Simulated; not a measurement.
**ZnCdS2: rattling a relaxed structure**

It was relaxed at this level from a Materials Project cell.

All numbers below come from an electronic-structure code, DFT PBE, scalar-relativistic, plane waves, PAW. Plane waves to 420 eV, a k mesh through Γ of 8×8×6 on the computed 4-atom cell and Gaussian smearing (0.02 eV); no spin polarisation.

The cell below (4 atoms, space group P-4m2 (No. 115)) is relaxed within its symmetry.

```
CELL_PARAMETERS angstrom
3.99406 0.00000 0.00000
0.00000 3.99406 0.00000
0.00000 0.00000 5.74999
ATOMIC_POSITIONS crystal
Zn 0.00000 0.00000 0.50000
Cd 0.50000 0.50000 0.00000
S 0.50000 0.00000 0.27503
S 0.00000 0.50000 0.72497
```

For the test a repeat of it with 8 atoms (edges 3.99, 5.75, 7.99 Å) was strained at random (σ = 1.5 % a component), the atoms were moved at random (σ = 0.15 Å), and all was relaxed again on a coarse 4×2×2 mesh (in the run’s order of axes) with 0.10 eV smearing, with no symmetry imposed.

**Question.** Is the structure stable against such a distortion?

**Answer.** It returns, within 1 meV/atom of the unmoved cell on that mesh and with the same symmetry when read at 0.1 Å. No instability shows in this cell; modes of other wave vectors, which need another repeat, aren't tested.

Wall times, where recorded: PBE single point (8 atoms), 8.7 s; PBE cell relaxation (2 runs, 4 to 8 atoms), 71 to 75 s each. They ran on one thread of Arm Neoverse V2. Launch command: `dft run input.yaml --threads 1 --pin off --max-ram 2560MiB --backend cpu --events-out ev --progress --plain --runs-dir out`. This isn't a like-for-like benchmark. The hosts were shared, and the program was a development build.
